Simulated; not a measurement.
Input and command of a calculation (plane waves; scalar-relativistic PAW potentials unless the input names others):

```yaml
crystal:
  lattice:
    - [-2.5274017428, 4.3775882297, 0.0]
    - [0.0, 0.0, 8.2192097964]
    - [7.5822052285, 4.3775882297, 0.0]
  atoms:
    - { symbol: Rb, position: [0.5, 0.25, 0.1666666667] }
    - { symbol: Rb, position: [1.0, 0.25, 0.6666666667] }
    - { symbol: Rb, position: [0.0, 0.75, 0.3333333333] }
    - { symbol: Rb, position: [0.5, 0.75, 0.8333333333] }
basis:
  ecutwfc: 420
kpoints:
  mp_grid: { grid: [10, 6, 6] }
hamiltonian:
  xc: pbe
scf:
  occupations: { method: fermi_dirac, width: 0.3 }
  n_extra_bands: 0
  max_iter: 50
output:
  forces: true
  eigenvalues: true
  stress: true
```

```bash
dft run input.yaml --threads 1 --pin off --max-ram 2560MiB --backend cpu --events-out ev --progress --plain --runs-dir out
```

**Question.** What is wrong with this input?

**Answer.** The program refuses it, because of too few bands (scf.n_extra_bands: not typed → 0). Also changed, but not at fault: scf.occupations: {"method": "gaussian", "width": 0.1} → {"method": "fermi_dirac", "width": 0.3}. With the sound run's settings it is accepted.

Abridged log:
```
Error: inconsistent input (scf.n_extra_bands, scf.occupations.method): n_bands = 18 leaves no empty band above the 18 bands per channel that the deck's 36 electrons occupy, and the occupations search for the Fermi level (a smearing at a finite width, or tetrahedra): a level found among occupied bands alone can fill a metal as an insulator; raise scf.n_extra_bands until at least 19 bands are solved (omitted, it auto-derives to 28) (see scf.n_extra_bands in the input reference)
```